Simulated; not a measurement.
The system is SrMn2As2.

```
CELL_PARAMETERS angstrom
4.07631 0.00000 0.00000
-2.03815 3.53019 0.00000
0.00000 0.00000 7.35147
ATOMIC_POSITIONS crystal
Sr 0.00000 0.00000 0.00000
As 0.33333 0.66667 0.28204
As 0.66667 0.33333 0.71796
Mn 0.33333 0.66667 0.61232
Mn 0.66667 0.33333 0.38768
```

The cell is a database's computed one.

* Program: an electronic-structure code
* Task: relaxation of cell and atoms
* Functional: PBEsol
* Dispersion: D3(BJ)
* Potentials or basis: built-in PAW
* Cutoff: 420 eV (not typed: the program's choice for these potentials)
* k mesh: 8 × 8 × 4
* Occupations: fermi-dirac, width 0.05 eV
* Spin: collinear spin, ferromagnetic start
* Starting moments: [0.0, 0.0, 0.0, 4.0, 4.0] μB

At the start: volume 21.16 Å³/atom.

Question: How do energy, volume and symmetry change on relaxing?

Answer: It ends after 7 steps and the volume is 18.73 Å³/atom (-11.5 %); space group P-3m1 (No. 164, to 0.05 Å); moment 4.35 μB per cell.

Step by step:
| step | energy change (eV) | largest force (eV/Å) | volume (Å³) |
| --- | --- | --- | --- |
| 1 | 0.0000 | 0.3206 | 105.79 |
| 2 | -0.2593 | 0.6628 | 95.30 |
| 3 | -0.2896 | 0.5026 | 92.25 |
| 4 | -0.3126 | 0.0560 | 93.97 |
| 5 | -0.3132 | 0.0414 | 93.70 |
| 6 | -0.3133 | 0.0023 | 93.64 |
| 7 | -0.3119 | 0.0022 | 93.64 |

Final structure:
```
Sr As Mn
1.0
     3.88158    0.00000    0.00000
    -1.94079    3.36155    0.00000
     0.00000    0.00000    7.17670
Sr As Mn
1 2 2
Direct
  0.00000 0.00000 0.00000
  0.33333 0.66667 0.28198
  0.66667 0.33333 0.71802
  0.33333 0.66667 0.60830
  0.66667 0.33333 0.39170
```

Caveat: the plane-wave basis is chosen anew once the cell has moved, so the energies of steps on either side of that aren't comparable; only a ferromagnetic start was run, and an antiferromagnetic order may lie lower in energy; pairwise dispersion overbinds metals, which lowers pressure and volume; the PAW data sets come from PBE, with cores solved anew for the run's functional, which leaves a small shift of forces and pressure.

Time and hardware: the PBEsol+D3(BJ) cell relaxation behind this (5 atoms in its input) took 80 s of wall time on 2 threads of Arm Neoverse V2, with a peak memory of 0.61 GiB. Command: `dft run input.yaml --threads 2 --pin off --max-ram 5632MiB --backend cpu --events-out ev --progress --plain --runs-dir out`. The host was shared, so the time is rough. The program was a development build.
